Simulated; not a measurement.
# GaP: Ca on a Ga site

Computed with a plane-wave PAW code (scalar-relativistic, PAW set soft_2): PBEsol, collinear spin where a state has unpaired electrons to hold, 420 eV cutoff, k-mesh 2×2×2 shifted by half a step.

The relaxed host crystal (Kohn–Sham gap 1.45 eV over the whole zone):

```
Ga P
1.0
     0.00000    2.71922    2.71922
     2.71922    0.00000    2.71922
     2.71922    2.71922    0.00000
Ga P
1 1
Direct
  0.00000 0.00000 0.00000
  0.25000 0.25000 0.25000
```

Supercell of 32 atoms, rows of the matrix [[-1,3,-1],[3,-1,-1],[-1,-1,-1]] times the cell vectors; Ca on a Ga site at (0.000, 0.000, 0.000) in fractions of the cell above. Atoms are relaxed at the host's cell; charged cells sit in a uniform background.

Q: How does the lattice relax around the defect, and where do the electrons go?

A: Distances from the Ca atom (Å), by shell of the perfect crystal:

```
shell  perfect crystal  charge 0  charge -1
  4 P             2.35      2.66       2.63
```

| charge | moment of the cell (μB) | moment on Ca (μB) | gap of the cell on the mesh (eV) | carriers |
| --- | --- | --- | --- | --- |
| 0 | 1.00 | 0.04 | 0.00 | in a band of the host or near its edge |
| -1 | 0.00 | 0.00 | 1.80 | none in the bands |

On this mesh the host's own supercell has a gap of 2.18 eV.

Q: What do these numbers say about the valence and the carriers?

A: At charge 0 a carrier lies in a band of the host or at its edge (levels aligned by the semicore states), so it isn't shown to be bound to the defect (semilocal functionals spread carriers too far and can miss a bound one), and no level is taken from that state.

Q: Where are the charge-transition levels, and which charge is stable?

A: No transition between neighbouring charges can be given. Lowest charge for a Fermi level at mid gap: -1, at the conduction band bottom: -1 (among the charges 0, -1). With the Fermi level at the valence band top the state -1 costs 1.32 eV, and 0.59 eV with the Fermi level at mid gap, which lies 0.73 eV above the valence band top; atoms are taken from and to the elements' standard states.

No formation energy is given for the neutral state, since the neutral cell holds a carrier in a band.

Caveats: semilocal functionals make gaps too small, which shifts levels too; small supercell, so energies and levels can be off by tenths of an eV; the atoms kept the symmetry of the start, so a distorted state could lie lower; the program doubts the potential alignment, as is usual in cells this small.

Cost: 6 of the runs behind this took 1.3 to 52 s of wall time each (median 4.9 s), on 8 threads of Arm Neoverse V2. Among them: PBEsol cell relaxation (2 atoms), 1.8 s; PBEsol single point (32 atoms), 4.2 s; PBEsol phonon run, 5.6 s; PBEsol relaxation (2 runs, 32 atoms), 21 to 52 s each. Launch command: `dft run input.yaml --threads 8 --pin off --max-ram 16384MiB --backend cpu --events-out ev --progress --plain --runs-dir out`. This isn't a like-for-like benchmark. The machines were shared, and the program was a development build.
